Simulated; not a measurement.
# Li3Ni2SbO6 (C2/m): reference runs

Reference runs on Li3Ni2SbO6: the cell as given and a disturbed copy.

Everything below comes from runs of the program. Logs are shortened: lines on timing, memory, paths and dates and some standing lists are left out, and cuts for length are marked.

## Step 1: Starting point

Symmetry: C2/m, No. 12, monoclinic system. Conventional cell: a = 5.183 Å, b = 8.968 Å, c = 5.158 Å, α = 90.00°, β = 109.70°, γ = 90.00°. Sb (site symmetry 2/m) is surrounded by 6 O at 1.97 to 2.02 Å. Around Ni (site symmetry 2) lie 6 O at 2.03 to 2.10 Å. O (site symmetry 1) is surrounded by 1 Sb at 2.02 Å and 2 Ni at 2.03 to 2.10 Å and 3 Li at 2.12 to 2.22 Å. Around O (site symmetry m) lie 1 Sb at 1.97 Å and 2 Ni at 2.10 Å and 3 Li at 2.11 to 2.26 Å. Li (site symmetry 2/m) is surrounded by 6 O at 2.12 to 2.26 Å. Around Li (site symmetry 2) lie 6 O at 2.11 to 2.22 Å.

## Step 2: Single point, PBE, collinear spin, ferromagnetic start

input.yaml reads:

```yaml
crystal:
  lattice:
    - [2.5914, -4.4839, 0.0]
    - [2.5914, 4.4839, 0.0]
    - [-1.7382461586, 0.0, 4.8560684851]
  atoms:
    - { symbol: Sb, position: [0.0, 0.0, 0.0] }
    - { symbol: Ni, position: [0.3337, 0.6663, 0.0], spin: 1.0 }
    - { symbol: Ni, position: [0.6663, 0.3337, 0.0], spin: 1.0 }
    - { symbol: O, position: [0.4083, 0.0873, 0.2283] }
    - { symbol: O, position: [0.9127, 0.5917, 0.7717] }
    - { symbol: O, position: [0.5917, 0.9127, 0.7717] }
    - { symbol: O, position: [0.0873, 0.4083, 0.2283] }
    - { symbol: O, position: [0.2368, 0.2368, 0.771] }
    - { symbol: O, position: [0.7632, 0.7632, 0.229] }
    - { symbol: Li, position: [0.5, 0.5, 0.5] }
    - { symbol: Li, position: [0.164, 0.836, 0.5] }
    - { symbol: Li, position: [0.836, 0.164, 0.5] }
hamiltonian:
  xc: pbe
  pseudopotentials: { kind: paw }
magnetization:
  spin_polarized: true
kpoints:
  mp_grid: { grid: [6, 6, 6] }
scf:
  occupations: { method: fermi_dirac, width: 0.05 }
output:
  forces: true
  stress: true
  eigenvalues: true
```

Potentials or basis: built-in PAW.

Run with:

```bash
$ dft run input.yaml --threads 4 --pin off --max-ram 11264MiB --backend cpu --events-out ev --progress --plain --runs-dir out
```

Standard output:

```text
Warning: RAYON_NUM_THREADS=4 ignored (pool sized by the plan → 4); use --threads N
Engine: dft, aarch64-unknown-linux-gnu
Pseudopotentials: kind: paw
Pseudopotential: Sb, paw, valence charge 15, recommended cutoff 420 eV (normal), Sb.paw
Pseudopotential: Ni, paw, valence charge 18, recommended cutoff 420 eV (normal), Ni.paw
Pseudopotential: O, paw, valence charge 6, recommended cutoff 420 eV (normal), O.paw
Pseudopotential: Li, paw, valence charge 3, recommended cutoff 420 eV (normal), Li.paw
Functional definition: PBE
  parameter kappa = 0.804
  parameter beta = 0.06672455060314922
  exchange = pbe_x(kappa = kappa, mu = beta*pi^2/3)
  correlation = pbe_c(beta = beta)
Crystal: 12 atoms, lattice volume = 112.851 Å³
Basis set: ecut = 420 eV, 2197 PW (Γ), exchange–correlation on 72×72×72 points (8 copies of the dense FFT grid, shifted against one another)
Bands: 61, of which v1, the nominal top of the filled ones, is band 48 counted from 1 (47 counted from 0)
Symmetry: 4 space group operations
Space group: C2/m (ITA 12), of the structure as read, at distance tolerance 4.8e-5 Å
Magnetic group: BNS 12.58 (UNI 65), of the structure as read, at distance tolerance 4.8e-5 Å
k-points: 68 of 216
Non-local potential: Sb, projectors of the file, l = 0: 2, l = 1: 2, l = 2: 2, l = 3: 2
Non-local potential: Ni, projectors of the file, l = 0: 3, l = 1: 2, l = 2: 3, l = 3: 1
Non-local potential: O, projectors of the file, l = 0: 2, l = 1: 2, l = 2: 1
Non-local potential: Li, projectors of the file, l = 0: 3, l = 1: 2, l = 2: 1
PAW form: soft (Blöchl's): semilocal exchange-correlation on the pseudo side does not see the compensation charge
PAW one-centre angular grid: Sb, 590 points (default); XC on 64 Gauss nodes
PAW one-centre angular grid: Ni, 590 points (default); XC on 64 Gauss nodes
PAW one-centre angular grid: O, 110 points (default); XC on 64 Gauss nodes
PAW one-centre angular grid: Li, 110 points (default); XC on 64 Gauss nodes
Initial density: superposition of atomic densities (chi_scale 0.1, normalization cell, long waves kept (reshape's long-wave potential 0.10 eV rms))
Starting moments: Σ|m| = 2 μB on 2 of 12 sites
Initial wavefunctions: pseudopotential atomic-orbital guess
Functional: x = pbe(κ = 0.804, μ = 0.2195149727645171), c = pbe(β = 0.06672455060314922)
SCF iter   1: F=—  HF=-22186.315000 eV  |F-HF|=—  |Δ(HF+E_count)|=         —  Δρ=1.63e-1 (↑1.03e-1 ↓1.63e-1)  dr2=6.00e1  dr2_m=1.01e0  M=1.569 μB ∫|m|=1.570 μB  β_m=0.30  ethr=3.10e-3  ⟨swp⟩=5.7  Hψ=30049  notcnv=0  defer=114
Mixer restart at iter 1: flushing history
preconditioner: auto → Kerker (q_TF=auto, 2.656 Å⁻¹)  [metal: Δε(μ)=0.001 eV  Ē_g=16.217 eV  σ=0.050 eV  W_gap=0.01  n_scr=38 (ndim 8)  ℏωp=30.1 eV  f_vac=0.000  D(μ)=10.16/eV (n_scr^D=124)]
spin=Collinear: Kerker preconditioning applied to the charge; magnetization (m = ρ↑ − ρ↓) channel mixes plain (no charge-response kernel on spin).
SCF iter   2: F=—  HF=-22185.918857 eV  |F-HF|=—  |Δ(HF+E_count)|=   3.96e-1  Δρ=7.50e-2 (↑7.50e-2 ↓5.65e-2)  dr2=5.41e0  dr2_m=3.23e0  M=3.999 μB ∫|m|=4.010 μB  β_m=0.32  ethr=3.10e-3  ⟨swp⟩=3.0  Hψ=19623  notcnv=0  defer=733
preconditioner: auto → Resta (q_TF=auto, 2.656 Å⁻¹)  ε∞=4.4  [insulator: Δε(μ)=0.546 eV  Ē_g=16.333 eV  σ=0.050 eV  W_gap=0.99  n_scr=38 (ndim 8)  ℏωp=30.1 eV  f_vac=0.000  D(μ)=0.02/eV (n_scr^D=0)  ε∞_Penn≈4.4]
spin=Collinear: Resta preconditioning applied to the charge; magnetization (m = ρ↑ − ρ↓) channel mixes plain (no charge-response kernel on spin).
SCF iter   3: F=—  HF=-22185.381811 eV  |F-HF|=—  |Δ(HF+E_count)|=   5.37e-1  Δρ=4.99e-2 (↑4.99e-2 ↓4.45e-2)  dr2=2.27e0  dr2_m=1.72e0  M=4.000 μB ∫|m|=4.030 μB  β_m=0.56  ethr=3.10e-3  ⟨swp⟩=2.0  Hψ=10620  notcnv=0  defer=755
SCF iter   4: F=—  HF=-22185.009223 eV  |F-HF|=—  |Δ(HF+E_count)|=   3.73e-1  Δρ=2.22e-2 (↑9.90e-3 ↓2.22e-2)  dr2=2.18e-1  dr2_m=2.08e-1  M=4.000 μB ∫|m|=4.100 μB  β_m=0.78  ethr=2.36e-3  ⟨swp⟩=2.6  Hψ=13036  notcnv=0  defer=772
SCF iter   5: F=—  HF=-22185.068075 eV  |F-HF|=—  |Δ(HF+E_count)|=         —  Δρ=1.42e-2 (↑2.47e-3 ↓1.42e-2)  dr2=1.69e-1  dr2_m=4.68e-2  M=4.000 μB ∫|m|=4.122 μB  β_m=0.78  ethr=2.27e-4  ⟨swp⟩=2.3  Hψ=14478  notcnv=0  defer=782
Mixer restart at iter 5: flushing history
SCF iter   6: F=—  HF=-22185.119565 eV  |F-HF|=—  |Δ(HF+E_count)|=   5.15e-2  Δρ=9.74e-3 (↑9.37e-3 ↓9.74e-3)  dr2=2.16e-1  dr2_m=1.90e-3  M=4.000 μB ∫|m|=4.124 μB  β_m=0.60  ethr=1.76e-4  ⟨swp⟩=2.7  Hψ=16222  notcnv=0  defer=782
SCF iter   7: F=—  HF=-22185.037592 eV  |F-HF|=—  |Δ(HF+E_count)|=   8.20e-2  Δρ=3.90e-3 (↑5.78e-4 ↓3.90e-3)  dr2=1.27e-2  dr2_m=3.92e-3  M=4.000 μB ∫|m|=4.128 μB  β_m=0.65  ethr=1.76e-4  ⟨swp⟩=2.5  Hψ=17448  notcnv=0  defer=784
SCF iter   8: F=—  HF=-22185.035452 eV  |F-HF|=—  |Δ(HF+E_count)|=   2.14e-3  Δρ=4.11e-4 (↑2.75e-4 ↓4.11e-4)  dr2=1.62e-4  dr2_m=6.51e-5  M=4.000 μB ∫|m|=4.131 μB  β_m=0.66  ethr=1.32e-5  ⟨swp⟩=2.0  Hψ=10361  notcnv=0  defer=784
SCF iter   9: F=—  HF=-22185.035550 eV  |F-HF|=—  |Δ(HF+E_count)|=   9.81e-5  Δρ=1.95e-4 (↑1.41e-4 ↓1.95e-4)  dr2=7.82e-5  dr2_m=3.30e-6  M=4.000 μB ∫|m|=4.132 μB  β_m=0.83  ethr=1.68e-7  ⟨swp⟩=2.0  Hψ=13126  notcnv=0  defer=784
SCF iter  10: F=—  HF=-22185.035563 eV  |F-HF|=—  |Δ(HF+E_count)|=   1.24e-5  Δρ=4.97e-5 (↑4.97e-5 ↓3.56e-5)  dr2=5.91e-6  dr2_m=1.14e-7  M=4.000 μB ∫|m|=4.133 μB  β_m=0.80  ethr=8.14e-8  ⟨swp⟩=2.0  Hψ=10596  notcnv=0  defer=784
SCF iter  11: F=—  HF=-22185.035564 eV  |F-HF|=—  |Δ(HF+E_count)|=   1.21e-6  Δρ=2.01e-5 (↑1.05e-5 ↓2.01e-5)  dr2=5.82e-7  dr2_m=7.89e-8  M=4.000 μB ∫|m|=4.133 μB  β_m=0.84  ethr=6.16e-9  ⟨swp⟩=2.0  Hψ=13398  notcnv=0  defer=784
SCF iter  12: F=—  HF=-22185.035564 eV  |F-HF|=—  |Δ(HF+E_count)|=   3.68e-7  Δρ=6.75e-6 (↑3.59e-6 ↓6.75e-6)  dr2=9.17e-8  dr2_m=4.64e-9  M=4.000 μB ∫|m|=4.133 μB  β_m=0.92  ethr=6.07e-10  ⟨swp⟩=2.0  Hψ=11287  notcnv=0  defer=784
SCF iter  13: F=-22185.035564 eV  HF=-22185.035564 eV  |F-HF|=4.87e-10  |Δ(HF+E_count)|=   4.65e-8  Δρ=1.15e-6 (↑5.32e-7 ↓1.15e-6)  dr2=2.97e-9  dr2_m=2.76e-10  M=4.000 μB ∫|m|=4.133 μB  ethr=9.55e-11  ⟨swp⟩=10.6  Hψ=41720  notcnv=0
SCF 1 converged in 13 iterations: F = -22185.035564 eV  dr2 = 2.97e-9
SCF converged after 13 iterations
Magnetization: 4.0000 μB (50.0000 up, 46.0000 down)
Absolute magnetization: 4.1296 μB (∫|ρ↑−ρ↓|, with the PAW one-centre terms)
Spin contamination: 0.0058 ħ² per cell (⟨S²⟩ above its minimum at these occupations)
Per-site moments (μB) at R_I (Å): [(-0.002833977488720711, 0.8123611204397628), (1.5358966967018761, 0.8388279870318115), (1.5358966967018763, 0.8388279870318115), (0.1291851987883066, 0.8340601598901164), (0.12918519878830653, 0.8340601598901162), (0.1291851987883066, 0.8340601598901162), (0.12918519878830653, 0.8340601598901164), (0.1269735672545942, 0.8123611204397628), (0.12697356725459413, 0.8123611204397628), (0.006848073084921495, 0.8759582852805613), (0.006034277622425452, 0.871803780982776), (0.006034277622425407, 0.871803780982776)]
Free energy (F): -22185.035564 eV
Harris-Foulkes:  -22185.035564 eV  (|F-HF|=4.87e-10)
Internal energy: -22185.035564 eV  (E = F + TS)
E sigma→0 (E₀):  -22185.035564 eV
Entropy (-TS):   -0.000000 eV (-0.000 meV/atom)
Fermi energy:    10.646071 eV
--- Per-component energies (eV) ---
  E_band       = -1179.912066
  E_kinetic    = 1887.779952
  E_local      = -13594.340371  (includes V_loc(G=0)·N_el)
  E_nonlocal   = 1846.417391
  E_hartree    = 5711.626112
  E_xc         = -782.697336
  E_vxc        = -921.488670  (∫ρ·V_xc dr)
  E_paw        = -8862.045082  (= ΣΔE_a)
  E_vpaw       = -1821.543147  (= ΣTr[D̂ρ^β])
  E_aug_tail   = 0.015657  (compensation charges beyond the density's cutoff)
  E_ewald      = -8391.791886
  E_smearing   = -0.000000  (= −TS)
  E_closure    = 0.000000  (closes the sum)
  Σ components = -22185.035564   (vs F -22185.035564, Δ=0.00e0)
--- Forces (eV/Å), atoms counted from 1 ---
  atom   1  Sb     0.00000000     0.00000000     0.00000000
  atom   2  Ni     0.00000000     0.08068884    -0.00000000
  atom   3  Ni     0.00000000    -0.08068884     0.00000000
  atom   4  O     -0.38016100    -0.01051635     0.39370851
  atom   5  O      0.38016100    -0.01051635    -0.39370851
  atom   6  O      0.38016100     0.01051635    -0.39370851
  atom   7  O     -0.38016100     0.01051635     0.39370851
  atom   8  O      0.48852161     0.00000000    -0.68151381
  atom   9  O     -0.48852161    -0.00000000     0.68151381
  atom  10  Li     0.00000000     0.00000000     0.00000000
  atom  11  Li     0.00000000    -0.31927405     0.00000000
  atom  12  Li     0.00000000     0.31927405    -0.00000000
  max |Σ_I F_I| component: 3.16e-30 eV/Å
--- Stress (GPa, compression-positive) ---
        7.334826       0.000000      -3.242069
        0.000000       4.183909      -0.000000
       -3.242064      -0.000000       5.622322
  P = ⅓ Tr σ = 5.7137 GPa (57.137 kbar)
--- Band table (eV; the first three rows and the last of 136) ---
  k-point 0 ↑: bands = ["-94.0186", "-94.0175", "-54.4486", "-54.4428", "-54.4399", "-54.4334", "-54.3321", "-54.3306", "-34.8033", "-34.7881", "-34.7161", "-19.8102", "-19.7686", "-19.6030", "-19.5926", "-19.5860", "-10.3225", "-8.6360", "-8.4495", "-8.4023", "-7.8098", "-7.7768", "0.6567", "3.3185", "3.3687", "3.8820", "4.2177", "4.6809", "4.6860", "4.7691", "5.3573", "5.4577", "5.5881", "5.6041", "6.0587", "6.8922", "7.1183", "7.3153", "7.4660", "7.6349", "8.3225", "8.3888", "8.3900", "8.4738", "8.7523", "8.7626", "9.3940", "9.5316", "9.7062", "9.9035", "11.8105", "14.9506", "16.1709", "17.2939", "17.6997", "18.8992", "18.9182", "19.4552", "19.4812", "20.5422", "20.5586"]
  k-point 1 ↑: bands = ["-94.0186", "-94.0175", "-54.4486", "-54.4428", "-54.4399", "-54.4334", "-54.3321", "-54.3306", "-34.8033", "-34.7881", "-34.7161", "-19.8101", "-19.7686", "-19.6030", "-19.5926", "-19.5860", "-10.2946", "-8.6593", "-8.4790", "-8.3977", "-7.8041", "-7.7822", "0.6958", "3.3400", "3.3916", "4.0231", "4.1487", "4.5932", "4.7114", "4.8261", "5.3831", "5.4523", "5.5104", "5.5523", "6.2512", "6.9592", "7.0281", "7.2848", "7.3168", "7.4530", "8.3264", "8.3820", "8.3969", "8.4474", "8.7480", "8.7660", "9.3707", "9.5470", "9.7033", "9.9156", "12.0826", "15.0252", "16.1574", "17.3520", "17.7459", "18.6794", "19.0217", "19.4994", "19.7847", "20.1708", "20.3888"]
  k-point 2 ↑: bands = ["-94.0186", "-94.0175", "-54.4486", "-54.4428", "-54.4399", "-54.4334", "-54.3321", "-54.3306", "-34.8033", "-34.7881", "-34.7161", "-19.8100", "-19.7686", "-19.6030", "-19.5926", "-19.5860", "-10.2343", "-8.7256", "-8.5220", "-8.3881", "-7.7932", "-7.7930", "0.7731", "3.3735", "3.3991", "4.1023", "4.3680", "4.5491", "4.7272", "4.7770", "5.4214", "5.4344", "5.5547", "5.5919", "6.2626", "6.5783", "7.0204", "7.0659", "7.2498", "7.4258", "8.3334", "8.3776", "8.3961", "8.4189", "8.7330", "8.7688", "9.3302", "9.5682", "9.7007", "9.9360", "12.5824", "15.1626", "16.1913", "17.4555", "17.7404", "18.6029", "19.1762", "19.5689", "19.7314", "19.8582", "20.2885"]
  k-point 67 ↓: bands = ["-92.0048", "-92.0044", "-52.4721", "-52.4670", "-52.4635", "-52.4535", "-52.4045", "-52.4036", "-34.7879", "-34.7859", "-34.7080", "-19.8105", "-19.7691", "-19.6039", "-19.5940", "-19.5883", "-9.6048", "-8.6569", "-8.5296", "-8.2755", "-7.6611", "-7.6560", "0.9381", "3.8029", "3.9073", "4.3042", "4.3986", "4.9993", "5.1500", "6.0160", "6.0921", "6.2217", "6.4129", "6.5247", "6.5748", "6.7223", "6.7605", "6.8550", "6.9812", "7.6634", "9.1301", "9.2561", "9.2897", "9.5164", "9.6714", "9.7515", "11.3399", "11.6491", "11.7573", "11.8499", "13.5138", "16.6697", "16.8465", "17.3162", "17.6951", "17.9238", "18.8254", "19.3454", "20.1847", "20.1950", "20.9011"]
```

Wall time 21 s (4 threads of Arm Neoverse V2, shared host); peak memory 0.98 GiB.

What came out:

```yaml
Free_energy: -22185.0356 eV
Pressure: 5.7 GPa
Largest_force: 0.839 eV/Å
Band_gap_on_the_k_mesh: 1.38 eV, indirect (least direct gap 1.47 eV)
Net_moment: 4.00 μB per cell
Absolute_moment: 4.13 μB per cell
Site_moments: Sb -0.00; Ni +1.54; O +0.13; Li +0.01 μB
```

Forces in eV/Å, atoms in the order of the input:
```
Sb   0.000  0.000  0.000
Ni   0.000  0.081  0.000
Ni   0.000 -0.081  0.000
O   -0.380 -0.011  0.394
O    0.380 -0.011 -0.394
O    0.380  0.011 -0.394
O   -0.380  0.011  0.394
O    0.489  0.000 -0.682
O   -0.489  0.000  0.682
Li   0.000  0.000  0.000
Li   0.000 -0.319  0.000
Li   0.000  0.319  0.000
```

Caveat: the pressure holds a Pulay correction of +0.7 GPa for the finite cutoff; spin-orbit coupling is left out, which moves the levels of the heavy elements. A k mesh can miss the band edges.

(Part 1 of 2 ends here.)
